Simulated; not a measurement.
Density of states of CaGa (Cmcm, a = 4.029 Å, b = 11.592 Å, c = 4.457 Å, α = 90.00°, β = 90.00°, γ = 90.00°), in states per eV and primitive cell, averaged over bins of 0.5 eV. Computed with an electronic-structure code, DFT PBE, scalar-relativistic, plane waves, PAW.

Plane waves to 420 eV, a k mesh through Γ of 10×10×10 on the computed 4-atom cell and Gaussian smearing (0.10 eV); no spin polarisation.

The cell is relaxed at this level. The states (both spins) are summed by tetrahedra on a 15×15×15 mesh at the self-consistent density. Energies are bin centres; the table starts no lower than −8 eV and ends at 6 eV, or lower where the solved bands end.

It is a metal at this level.

```csv
E − E_F (eV),total,Ga 4p,Ga 4s,Ca 4s,Ca 3p
-7.80,0.65,0.06,0.40,0.19,0.00
-7.30,1.11,0.14,0.76,0.18,0.01
-6.80,1.16,0.19,0.85,0.09,0.01
-6.30,0.78,0.17,0.54,0.04,0.01
-5.80,0.63,0.16,0.44,0.02,0.01
-5.30,0.68,0.18,0.47,0.02,0.01
-4.80,1.16,0.31,0.70,0.12,0.01
-4.30,1.06,0.30,0.64,0.08,0.01
-3.80,0.67,0.22,0.38,0.05,0.01
-3.30,0.11,0.04,0.05,0.01,0.00
-2.80,0.67,0.49,0.04,0.12,0.00
-2.30,1.36,1.02,0.07,0.20,0.01
-1.80,1.82,1.35,0.12,0.23,0.02
-1.30,2.28,1.78,0.13,0.18,0.03
-0.80,3.28,2.62,0.12,0.18,0.03
-0.30,2.38,1.82,0.10,0.11,0.02
0.20,1.89,1.22,0.09,0.09,0.01
0.70,3.00,1.32,0.14,0.16,0.01
1.20,3.21,1.07,0.10,0.17,0.00
1.70,2.86,0.77,0.16,0.19,0.00
```

The columns after the total are the Löwdin projections on the occupied valence shells of the potentials. The rest of the total lies in shells that are empty in the free atom, which aren't projected, and between the atoms.

Whether CaGa exists in this form wasn't checked.

Timing: 3 timed runs behind this took 4 s to 2.3 min of wall time each, on one thread (processor not recorded). For example: PBE single point, 2.3 min. The program was a development build.
